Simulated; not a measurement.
Free-standing chains of the atoms of ZnO, named by their start (strip: triangular double chain, ladder: square double chain); atoms and period are relaxed, and energies count from relaxed bulk ZnO (F-43m, not its usual structure, 12.32 Å³/atom, gap on the mesh 0.64 eV).

Level of theory: DFT PBE, scalar-relativistic, plane waves, PAW.

Cutoff 420 eV, Gaussian smearing of 0.05 eV, energies at zero smearing, symmetry of each start kept, collinear spin where a moment is listed.

```
          start atoms k mesh excess energy (eV per host atom) period (Å) gap on the mesh (eV) highest filled level or Fermi level under vacuum (eV)
   linear chain      2  1×1×18                             0.689       3.461                  2.70                                                   5.66
dimerised chain      2  1×1×18                             0.689       3.461                  2.69                                                   5.66
   zigzag chain      2  1×1×20                             0.689       3.454                  2.72                                                   5.68
   ladder chain      4  1×1×18                             0.551       3.602                  2.29                                                   5.56
   strip chain*      2  1×1×33                             0.689       3.455                  2.73                                                   5.68
```

Zero in every row: size of the moment (μB per cell).

* ends far from its start.

An odd mesh misses points on the zone edge, so a gap read on it can be too wide.

Each run keeps its start's symmetry and one magnetic start, so lower states can exist. Rows stand on unlike meshes and boxes, so starts that end alike can differ by a few hundredths of an eV per atom.

Cost: 5 runs of about 12 core-minutes in all, on Intel Xeon 6975P-C (Granite Rapids) (shared hosts).